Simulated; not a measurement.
The system is Sr2CuO3.

```
Sr Cu O
1.0
    -1.74250    1.95600    6.34400
     1.74250   -1.95600    6.34400
     1.74250    1.95600   -6.34400
Sr Cu O
2 1 3
Direct
  0.85240 0.35240 0.50000
  0.14760 0.64760 0.50000
  0.50000 0.00000 0.50000
  0.00000 0.00000 0.00000
  0.65400 0.15400 0.50000
  0.34600 0.84600 0.50000
```

- Program: an electronic-structure code
- Task: relaxation of cell and atoms
- Functional: LDA
- Potentials or basis: built-in PAW
- Cutoff: 420 eV (not typed: the program's choice for these potentials)
- k mesh: 10 × 10 × 10
- Occupations: fermi-dirac, width 0.05 eV
- Spin: no spin polarisation

At the start: volume 14.41 Å³/atom.

How do energy, volume and symmetry change on relaxing?

It ends after 8 steps and the volume is 13.67 Å³/atom (-5.2 %); space group Immm (No. 71, to 0.05 Å).

Step by step:
| step | energy change (eV) | largest force (eV/Å) | volume (Å³) |
| --- | --- | --- | --- |
| 1 | 0.0000 | 0.1897 | 86.49 |
| 2 | -0.1046 | 0.1054 | 83.11 |
| 3 | -0.1161 | 0.0311 | 82.06 |
| 4 | -0.1162 | 0.0038 | 82.15 |
| 5 | -0.1161 | 0.0046 | 82.17 |
| 6 | -0.1032 | 0.0047 | 82.17 |
| 7 | -0.1039 | 0.0003 | 82.02 |
| 8 | -0.1033 | 0.0003 | 82.02 |

Final structure:
```xyz
6
Lattice="-1.7217 1.9313 6.1664 1.7217 -1.9313 6.1664 1.7217 1.9313 -6.1664" Properties=species:S:1:pos:R:3 pbc="T T T"
Sr    0.0000    1.9313    4.3534
Sr    1.7217    0.0000    1.8130
Cu    0.0000    1.9313    0.0000
O     0.0000    0.0000    0.0000
O     0.0000    1.9313    1.9043
O     1.7217    0.0000    4.2621
```

Caveat: the plane-wave basis is chosen anew once the cell has moved, so the energies of steps on either side of that aren't comparable; the pressure holds a Pulay correction of +0.6 GPa for the finite cutoff; the run has no spin polarisation; the PAW data sets come from PBE, with cores solved anew for the run's functional, which leaves a small shift of forces and pressure.

Time and hardware: the LDA cell relaxation behind this (6 atoms in its input) took 77 s on 2 threads of Intel Xeon Platinum 8488C (Sapphire Rapids), with a peak memory of 0.69 GiB. The command was `dft run input.yaml --threads 2 --pin off --max-ram 5632MiB --backend cpu --events-out ev --progress --plain --runs-dir out`. The host was shared, so the time is rough. The program was a development build.
